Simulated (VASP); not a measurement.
# Mn (P6_3/mmc) in VASP: a series of runs

Runs on Mn. Level: PBE. Tasks: single point, relaxation of cell and atoms.

Everything below comes from runs of VASP 6.6.1. Logs are shortened: lines on timing, memory, paths and dates and some standing lists are left out, and cuts for length are marked.

## (1) The undisturbed crystal

Symmetry: P6_3/mmc, No. 194, hexagonal system. Conventional cell: a = 2.481 Å, b = 2.481 Å, c = 4.016 Å, α = 90.00°, β = 90.00°, γ = 120.00°. Mn (site symmetry -6m2) has 12 Mn at 2.47 to 2.48 Å as nearest neighbours.

This isn't the form of Mn at room conditions, which is a 58-atom cubic cell.

## (2) Single point, PBE (Mn -> Fe on all its sites, cell and atoms relaxed)

Contents of INCAR:

```
SYSTEM = Fe
PREC = Accurate
ENCUT = 520
EDIFF = 1E-6
ISMEAR = 0
SIGMA = 0.1
LREAL = .FALSE.
LASPH = .TRUE.
NELM = 100
ALGO = Normal
ISIF = 2
LWAVE = .FALSE.
LCHARG = .FALSE.
GGA = PE
NBANDS = 15
```

Contents of KPOINTS:

```
regular mesh
0
G
  18 18 12
  0 0 0
```

Contents of POSCAR:

```
Fe
1.0
    2.4604045440      0.0000000000      0.0000000000
   -1.2302022720      2.1307728387      0.0000000000
    0.0000000000      0.0000000000      3.8906593084
Fe
2
Direct
    0.6666666667      0.3333333333      0.7500000000
    0.3333333333      0.6666666667      0.2500000000
```

Potentials or basis: VASP PAW PBE potentials, release 64 (Fe).

On the command line:

```sh
> cat potpaw_PBE.64/Fe/POTCAR > POTCAR
> mpirun -np 1 vasp_std > vasp.out
```

OUTCAR:

```text
SYSTEM = Fe
   PREC = Accurate
   ENCUT = 520
   EDIFF = 1E-6
   ISMEAR = 0
   LREAL = .FALSE.
   LASPH = .TRUE.
   NELM = 100
   ISIF = 2
   GGA = PE

 ion  position               nearest neighbor table
   1  0.667  0.333  0.750-   2 2.41   2 2.41   2 2.41   2 2.41   2 2.41   2 2.41
   2  0.333  0.667  0.250-   1 2.41   1 2.41   1 2.41   1 2.41   1 2.41   1 2.41

  LATTYP: Found a hexagonal cell.
 ALAT       =     2.4604045440
 C/A-ratio  =     1.5813087803

  Lattice vectors:

 A1 = (   2.4604045440,   0.0000000000,   0.0000000000)
 A2 = (  -1.2302022720,   2.1307728387,   0.0000000000)
 A3 = (   0.0000000000,   0.0000000000,   3.8906593084)

Analysis of symmetry for initial positions (statically):
=====================================================================
 Subroutine PRICEL returns:
 Original cell was already a primitive cell.

 Routine SETGRP: Setting up the symmetry group for a
 hexagonal supercell.

 Subroutine GETGRP returns: Found 24 space group operations
 (whereof 12 operations were pure point group operations)
 out of a pool of 24 trial point group operations.

The static configuration has the point symmetry D_3d.
 The point group associated with its full space group is D_6h.

Analysis of symmetry for dynamics (positions and initial velocities):
=====================================================================
 Subroutine PRICEL returns:
 Original cell was already a primitive cell.

 Routine SETGRP: Setting up the symmetry group for a
 hexagonal supercell.

 Subroutine GETGRP returns: Found 24 space group operations
 (whereof 12 operations were pure point group operations)
 out of a pool of 24 trial point group operations.

The dynamic configuration has the point symmetry D_3d.
 The point group associated with its full space group is D_6h.

 Subroutine INISYM returns: Found 24 space group operations
 (whereof 12 operations are pure point group operations),
 and found     1 'primitive' translations

----------------------------------------------------------------------------------------

                                     Primitive cell

  volume of cell :      20.3970

  direct lattice vectors                    reciprocal lattice vectors
     2.460404544  0.000000000  0.000000000     0.406437227  0.234656642  0.000000000
    -1.230202272  2.130772839  0.000000000     0.000000000  0.469313285  0.000000000
     0.000000000  0.000000000  3.890659308     0.000000000  0.000000000  0.257025846

  length of vectors
     2.460404544  2.460404544  3.890659308     0.469313285  0.469313285  0.257025846

  position of ions in fractional coordinates (direct lattice)
     0.666666667  0.333333333  0.750000000
     0.333333333  0.666666667  0.250000000

  ion indices of the primitive-cell ions
   primitive index   ion index
                 1           1
                 2           2

----------------------------------------------------------------------------------------

 KPOINTS: regular mesh

Automatic generation of k-mesh.
 Grid dimensions read from file:
 generate k-points for:   18   18   12

 Generating k-lattice:

  Cartesian coordinates                     Fractional coordinates (reciprocal lattice)
     0.022579846  0.013036480  0.000000000     0.055555556 -0.000000000  0.000000000
     0.000000000  0.026072960  0.000000000     0.000000000  0.055555556  0.000000000
     0.000000000  0.000000000  0.021418820     0.000000000  0.000000000  0.083333333

  Length of vectors
     0.026072960  0.026072960  0.021418820

  Shift w.r.t. Gamma in fractional coordinates (k-lattice)
     0.000000000  0.000000000  0.000000000

 Subroutine IBZKPT returns following result:
 ===========================================

 Found    259 irreducible k-points:

 Following reciprocal coordinates:
            Coordinates               Weight
  0.000000  0.000000  0.000000      1.000000
  0.055556  0.000000  0.000000      6.000000
  0.111111  0.000000  0.000000      6.000000
  0.166667  0.000000  0.000000      6.000000
  0.222222  0.000000  0.000000      6.000000
  0.277778  0.000000  0.000000      6.000000
[... 16 lines left out ...]
  0.333333  0.111111  0.000000     12.000000
  0.388889  0.111111  0.000000     12.000000
 [... further k-points ...]
   k-points           NKPTS =    259   k-points in BZ     NKDIM =    259   number of bands    NBANDS=     15
   number of dos      NEDOS =    301   number of ions     NIONS =      2
   total plane-waves  NPLWV =   9720
   dimension x,y,z NGX =    18 NGY =   18 NGZ =   30
   dimension x,y,z NGXF=    36 NGYF=   36 NGZF=   60
   ions per type =               2
   NGX,Y,Z   is equivalent  to a cutoff of  12.16, 12.16, 12.82 a.u.
   NGXF,Y,Z  is equivalent  to a cutoff of  24.32, 24.32, 25.64 a.u.
 SYSTEM =  Fe
   PREC   = accura    normal or accurate (medium, high low for compatibility)
   ISTART =      0    job   : 0-new  1-cont  2-samecut
   ICHARG =      2    charge: 1-file 2-atom 10-const
   ISPIN  =      1    spin polarized calculation?
   LNONCOLLINEAR =      F non collinear calculations
   LSORBIT =      F    spin-orbit coupling
   LASPH  =      T    aspherical Exc in radial PAW
   ENCUT  =  520.0 eV  38.22 Ry    6.18 a.u.   4.57  4.57  7.23*2*pi/ulx,y,z
   NELM   =    100;   NELMIN=  2; NELMDL= -5     # of ELM steps
   EDIFF  = 0.1E-05   stopping-criterion for ELM
   LREAL  =      F    real-space projection
   EDIFFG = 0.1E-04   stopping-criterion for IOM
   NSW    =      0    number of steps for IOM
   IBRION =     -1    ionic relax: 0-MD 1-quasi-New 2-CG
   NFREE  =      0    steps in history (QN), initial steepest desc. (CG)
   ISIF   =      2    stress and relaxation
   ISYM   =      2    0-nonsym 1-usesym 2-fastsym
   POTIM  = 0.5000    time-step for ionic-motion
   TEBEG  =    0.0;   TEEND  =   0.0 temperature during run
   PSTRESS=    0.0 pullay stress
   NELECT =      16.0000    total number of electrons
   NUPDOWN=      -1.0000    fix difference up-down
   EMIN   =  10.00;   EMAX   =-10.00  energy-range for DOS
   EFERMI =   0.00;   METHOD = LEGACY
   ISMEAR =     0;   SIGMA  =   0.10  broadening in eV -4-tet -1-fermi 0-gaus
   EFERMI_NEDOS =   21; number of points for ismear=-14 and -15
   IALGO  =     38    algorithm
   IMIX   =      4    mixing-type and parameters
     AMIX     =   0.40;   BMIX     =  1.00
     AMIX_MAG =   1.60;   BMIX_MAG =  1.00
  volume/ion in A,a.u.               =      10.20        68.82
  Fermi-wavevector in a.u.,A,eV,Ry     =   1.509822  2.853151 31.015347  2.279564
  Thomas-Fermi vector in A             =   2.620094
   LORBIT       =      0    0 simple, 1 ext, 2 COOP (PROOUT), +10 PAW based schemes
   GGA     = PE    functional components
   LHFCALC =     F    Hartree Fock is set to
   AEXX    =    0.0000 exact exchange contribution
   IVDW    =     0    specifies the selected vdW correction
   LEPSILON=     F    determine dielectric tensor
   LRPA    =     F    only Hartree local field effects (RPA)
 non-spin polarized calculation
 Gauss-broadening in eV      SIGMA  =   0.10
  energy-cutoff  :      520.00
  volume of cell :       20.40
 maximum number of plane-waves:       564
   NGX =  9   NGY =  9   NGZ = 15

 number of electron      16.0000007 magnetization

 Free energy of the ion-electron system (eV)
  ---------------------------------------------------
  ext. energy  EPLUGINS =         0.00000000
  ---------------------------------------------------
  free energy    TOTEN  =       -16.31262201 eV

  energy without entropy =      -16.29886796  energy(sigma->0) =      -16.30574499

 E-fermi :   6.8846     XC(G=0): -13.7875

 val. band max:        6.8686309240   @ k =   0.1111   0.0556   0.3333
 cond. band min:       6.8849460224   @ k =   0.4444   0.1111   0.4167
 fundamental gap:      0.0163150984
 Fermi energy:         6.8846129488

 k-point     1 :       0.0000    0.0000    0.0000
  band No.  band energies     occupation
      1      -2.0131      2.00000
      2       1.9719      2.00000
      3       5.2475      2.00000
      4       5.2475      2.00000
      5       5.3731      2.00000
      6       5.7111      2.00000
      7       5.7111      2.00000
      8       6.0514      2.00000
      9       6.0514      2.00000
     10       7.4351      0.00000
     11       7.6011      0.00000
     12       7.6011      0.00000
     13      15.6559      0.00000
     14      28.7936      0.00000
     15      32.4481      0.00000

 k-point     2 :       0.0556    0.0000    0.0000
  band No.  band energies     occupation
      1      -1.8982      2.00000
      2       2.0471      2.00000
      3       5.0778      2.00000
      4       5.3120      2.00000
      5       5.5176      2.00000
      6       5.6782      2.00000
      7       5.7676      2.00000
      8       5.9731      2.00000
      9       6.0066      2.00000
     10       6.6351      1.99958
     11       7.6230      0.00000
     12       8.5453      0.00000
     13      15.6621      0.00000
     14      28.3359      0.00000
     15      30.9236      0.00000

 k-point     3 :       0.1111    0.0000    0.0000
  band No.  band energies     occupation
      1      -1.5594      2.00000
      2       2.2570      2.00000
      3       4.8222      2.00000
      4       5.5009      2.00000
      5       5.5336      2.00000
      6       5.5629      2.00000
      7       5.7424      2.00000
      8       5.8849      2.00000
      9       5.9321      2.00000
     10       6.1581      2.00000
     11       7.6785      0.00000
     12       9.6623      0.00000
     13      15.6842      0.00000
     14      26.6929      0.00000
     15      29.7751      0.00000

 k-point     4 :       0.1667    0.0000    0.0000
  band No.  band energies     occupation
      1      -1.0164      2.00000
      2       2.5480      2.00000
      3       4.5479      2.00000
      4       4.8523      2.00000
      5       5.4388      2.00000
      6       5.7148      2.00000
      7       5.8001      2.00000
      8       5.9838      2.00000
      9       5.9925      2.00000
     10       6.1909      2.00000
     11       7.7480      0.00000
     12      10.8607      0.00000
     13      15.7304      0.00000
     14      24.3893      0.00000
     15      28.2307      0.00000
[... 307 lines left out ...]
 k-point    22 :       0.2778    0.1111    0.0000
  band No.  band energies     occupation
      1       1.5665      2.00000
      2       3.0022      2.00000
      3       3.2702      2.00000
      4       4.0141      2.00000
      5       4.9930      2.00000
      6       5.5038      2.00000
      7       5.6144      2.00000
      8       6.8318      1.54446
      9       7.2648      0.00000
     10       7.8583      0.00000
     11       7.8879      0.00000
     12      15.2295      0.00000
     13      15.7422      0.00000
     14      18.4075      0.00000
     15      21.7125      0.00000

 k-point    23 :       0.3333    0.1111    0.0000
  band No.  band energies     occupation
      1       2.1707      2.00000
      2       2.8395      2.00000
      3       3.0070      2.00000
      4       4.1980      2.00000
      5       4.9199      2.00000
      6       5.4618      2.00000
      7       5.6815      2.00000
      8       7.2244      0.00000
      9       7.5759      0.00000
     10       7.8773      0.00000
     11       8.5604      0.00000
     12      14.4849      0.00000
     13      16.5993      0.00000
     14      18.2383      0.00000
     15      20.9761      0.00000

 k-point    24 :       0.3889    0.1111    0.0000
  band No.  band energies     occupation
      1       2.4931      2.00000
      2       2.7142      2.00000
      3       2.8473      2.00000
      4       4.4371      2.00000
      5       4.8877      2.00000
      6       5.3492      2.00000
      7       5.8195      2.00000
      8       7.5600      0.00000
      9       7.7472      0.00000
     10       7.8880      0.00000
     11       9.3904      0.00000
     12      12.9114      0.00000
     13      17.8993      0.00000
     14      18.7850      0.00000
     15      20.4375      0.00000

 [... further k-points ...]

------------------------ aborting loop because EDIFF is reached ----------------------------------------

  FORCE on cell =-STRESS in cart. coord.  units (eV):
  Direction    XX          YY          ZZ          XY          YZ          ZX
  --------------------------------------------------------------------------------------
  -------------------------------------------------------------------------------------
  Total       -0.0788666     -0.0788666     -0.0954166      0.0000000     -0.0000000      0.0000000
  in kB       -6.1949374     -6.1949374     -7.4949296      0.0000000     -0.0000000      0.0000000
  external PRESSURE =      -6.6282681 kB  Pullay stress =       0.0000000 kB

 VOLUME and BASIS-vectors are now :
 -----------------------------------------------------------------------------
  energy-cutoff  :      520.00
  volume of cell :       20.40
      direct lattice vectors                 reciprocal lattice vectors
     2.460404544  0.000000000  0.000000000     0.406437227  0.234656642  0.000000000
    -1.230202272  2.130772839  0.000000000     0.000000000  0.469313285  0.000000000
     0.000000000  0.000000000  3.890659308     0.000000000  0.000000000  0.257025846

 POSITION                                       TOTAL-FORCE (eV/Angst)
 -----------------------------------------------------------------------------------
      1.23020      0.71026      2.91799         0.000000      0.000000      0.000000
     -0.00000      1.42052      0.97266        -0.000000     -0.000000      0.000000
 -----------------------------------------------------------------------------------
    total drift:                                0.000000      0.000000     -0.000000

  FREE ENERGIE OF THE ION-ELECTRON SYSTEM (eV)
  ---------------------------------------------------
  free  energy   TOTEN  =       -16.3126220115 eV

  energy  without entropy=      -16.2988679598  energy(sigma->0) =      -16.30574499
```

Wall time 36 s (1 thread of Intel Xeon Platinum 8559C (Emerald Rapids), shared host); peak memory 0.18 GiB.

Results:

* Free energy: -16.3126 eV
* Pressure: -0.7 GPa
* Band gap on the k mesh: none (metal or under the smearing width)

Levels at points of the mesh, in eV from the Fermi level:
```csv
k point,band 6,band 7,band 8,band 9,band 10,band 11
"(0.00, 0.00, 0.00)",-1.17,-1.17,-0.83,-0.83,0.55,0.72
"(0.50, 0.00, 0.00)",-1.51,-1.05,0.82,1.05,1.08,2.69
"(0.00, 0.00, 0.50)",-1.75,-1.75,-1.75,0.33,0.33,0.33
"(0.50, 0.00, 0.50)",-0.64,0.12,0.12,0.96,0.96,2.49
```

Caveat: the run has no spin polarisation.

(Part 1 of 2 ends here.)
